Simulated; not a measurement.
A run of the program:

input.yaml

```yaml
crystal:
  lattice:
    - [2.99455485, 0.0, 0.0]
    - [0.0, 2.99455485, 0.0]
    - [0.0, 0.0, 2.99455485]
  atoms:
    - { symbol: Ir, position: [0.5, 0.5, 0.5] }
    - { symbol: Al, position: [0.0, 0.0, 0.0] }
hamiltonian:
  xc: pbesol
  pseudopotentials: { kind: paw }
  dispersion: d3bj
kpoints:
  mp_grid: { grid: [9, 9, 9] }
scf:
  occupations: { method: fermi_dirac, width: 0.05 }
output:
  forces: true
  stress: true
  eigenvalues: true
relax:
  f_tol: 0.01
  max_steps: 40
  cell: { stress_tol: 0.05 }
```

Potentials or basis: built-in PAW.

The run is started by

```bash
$ dft run input.yaml --threads 2 --pin off --max-ram 5632MiB --backend cpu --events-out ev --progress --plain --runs-dir out
```

Hardware: 2 threads of Arm Neoverse V2, with other jobs on the host.

Task: Estimate the wall time of this run.

Result: It took 2.6 s on 2 threads of Arm Neoverse V2 (shared host), peak memory 0.29 GiB. Counts: scf iterations 30, plane waves 485, k points 35, bands 14, ion steps 5.
